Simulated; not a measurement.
# MgTe: elastic constants, part 4 of 4

Aim: the elastic tensor from the stress of slightly strained cells, and the moduli that follow. Runs: cell and atoms relaxed (PAW); reference run (PAW); cell relaxed at 30 GPa (PAW); at 30 GPa (PAW); strain amplitude 0.08 (PAW).

DFT r²SCAN. Earlier steps stand in the parts before.

**7. Strain amplitude 0.08, PAW**

The input, input.yaml:

```yaml
crystal:
  lattice:
    - [0.0, 3.2319988239, 3.2319988239]
    - [3.2319988239, 0.0, 3.2319988239]
    - [3.2319988239, 3.2319988239, 0.0]
  atoms:
    - { symbol: Mg, position: [0.0, 0.0, 0.0] }
    - { symbol: Te, position: [0.25, 0.25, 0.25] }
kpoints:
  mp_grid: { grid: [8, 8, 8] }
scf:
  occupations: { method: fixed }
hamiltonian:
  xc: r2scan
  pseudopotentials: { kind: paw }
elastic:
  mode: relaxed_ion
  stencil: two_point
  amplitude: 0.08
```

Started as:

```
dft run input.yaml --threads 1 --pin off --max-ram 2560MiB --backend cpu --events-out ev --progress --plain --runs-dir out
```

Standard output, cut to the lines that bear on the results:

```text
[...]
Pseudopotentials: kind: paw
Pseudopotential: Mg, paw, valence charge 10, recommended cutoff 500 eV (meta_gga), Mg.paw
Pseudopotential: Te, paw, valence charge 16, recommended cutoff 500 eV (meta_gga), Te.paw
Functional definition: r2SCAN
[...]
Crystal: 2 atoms, lattice volume = 67.522 Å³
Basis set: ecut = 500 eV, 1687 PW (Γ), exchange–correlation on 144×144×144 points (64 copies of the dense FFT grid, shifted against one another)
[...]
  strain η (Voigt 23):  stress-route row diagonal C_44 = 19.56 GPa, energy-path curvature d²(F+E_count+ΔE)/dδ²/Ω₀ = 19.40 GPa
         δ    σ_23 (GPa)             F (eV)   n_scf  n_hpsi   n_pw
    -8.000e-2      -1.5645       -8923.3240188       2   14916   1728   relax 4 steps, max|allowed force component| 3.03e-5 eV/Å
     8.000e-2       1.5645       -8923.3240188       2   14895   1728   relax 5 steps, max|allowed force component| 2.01e-7 eV/Å
```

Wall time 5.2 min (1 thread of Arm Neoverse V1, shared host); peak memory 0.74 GiB.

These settings are unsound, so nothing is quoted from this run.

**8. All runs together**

| run | C11 | C12 | C44 | K | G | E | Poisson ratio |
| --- | --- | --- | --- | --- | --- | --- | --- |
| ions relaxed, PAW | 48.5 | 32.1 | 19.2 | 37.6 | 13.6 | 36.5 | 0.338 |
| at 30 GPa, PAW | 129.2 | 145.8 | -9.1 | – | – | – | – |

Constants and moduli in GPa; K, G and E are Hill averages.

**9. What came out**

This closing draws on all 4 parts.

| quantity | value |
| --- | --- |
| C11 (PAW) | 48 GPa |
| C12 (PAW) | 32 GPa |
| C44 (PAW) | 19 GPa |
| bulk, shear and Young's modulus | 38, 14, 36 GPa |
| Debye temperature from sound speeds | 195 K |
| universal anisotropy index | 0.94 |

In words: All eigenvalues are positive, so the crystal is mechanically stable; by PAW K = 38 and G = 14 GPa, K/G = 2.76, on the ductile side of Pugh's rough line at 1.75, which was drawn for metals. Young's modulus runs from 23 to 49 GPa with direction. Cautions: frozen-core PAW files fitted under PBE, their cores solved anew for the functional of the run; constants at zero field, no piezoelectric stiffening.
